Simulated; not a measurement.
ZrO2:

```
Zr O
1.0
     5.42060   -0.10841    0.00000
    -2.03944    5.10717    0.00000
    -1.66020   -2.45162    4.88659
Zr O
3 6
Direct
  0.50000 0.00000 0.00000
  0.68254 0.81711 0.49966
  0.31746 0.18289 0.50034
  0.32644 0.82661 0.23045
  0.87397 0.03165 0.28554
  0.46460 0.62533 0.71211
  0.12603 0.96835 0.71446
  0.53540 0.37467 0.28789
  0.67356 0.17339 0.76955
```

The cell comes from a database or a generator and needn't be the stable form of this composition.

The cell isn't the ideal one: strained by -4 %.

| Property | Result |
| --- | --- |
| Program | unnamed code |
| Task | relaxation of the atoms |
| Functional | PBE |
| Potentials or basis | built-in PAW |
| Cutoff | 420 eV (not typed: the program's choice for these potentials) |
| k mesh | 5 × 5 × 5 |
| Occupations | fermi-dirac, width 0.05 eV |
| Spin | no spin polarisation |

At the start: volume 14.91 Å³/atom.

Task: Where does the relaxation end?

Result: Over 5 steps the energy falls by 4.1 meV/atom; space group P-1 (No. 2, to 0.05 Å).

Step by step:
```tsv
step	energy change (eV)	largest force (eV/Å)
1	0.0000	0.5064
2	-0.0210	0.3141
3	-0.0360	0.0456
4	-0.0369	0.0159
5	-0.0369	0.0050
```

Final structure:
```
CELL_PARAMETERS angstrom
5.42060 -0.10841 0.00000
-2.03944 5.10717 0.00000
-1.66020 -2.45162 4.88659
ATOMIC_POSITIONS crystal
Zr 0.50000 0.00000 0.00000
Zr 0.67758 0.81651 0.49669
Zr 0.32242 0.18349 0.50331
O 0.31992 0.82305 0.23047
O 0.87646 0.03464 0.28465
O 0.46177 0.62415 0.71375
O 0.12354 0.96536 0.71535
O 0.53823 0.37585 0.28625
O 0.68008 0.17695 0.76953
```

Caveat: the pressure holds a Pulay correction of +0.5 GPa for the finite cutoff; the thresholds are loose for stress.

Run time: a run of the PBE relaxation behind this (9 atoms in its input) needed 31 s of wall time on 4 threads of Arm Neoverse V1, with a peak memory of 0.66 GiB. Launch command: `dft run input.yaml --threads 4 --pin off --max-ram 11264MiB --backend cpu --events-out ev --progress --plain --runs-dir out`. The host was shared, and the program was a development build.
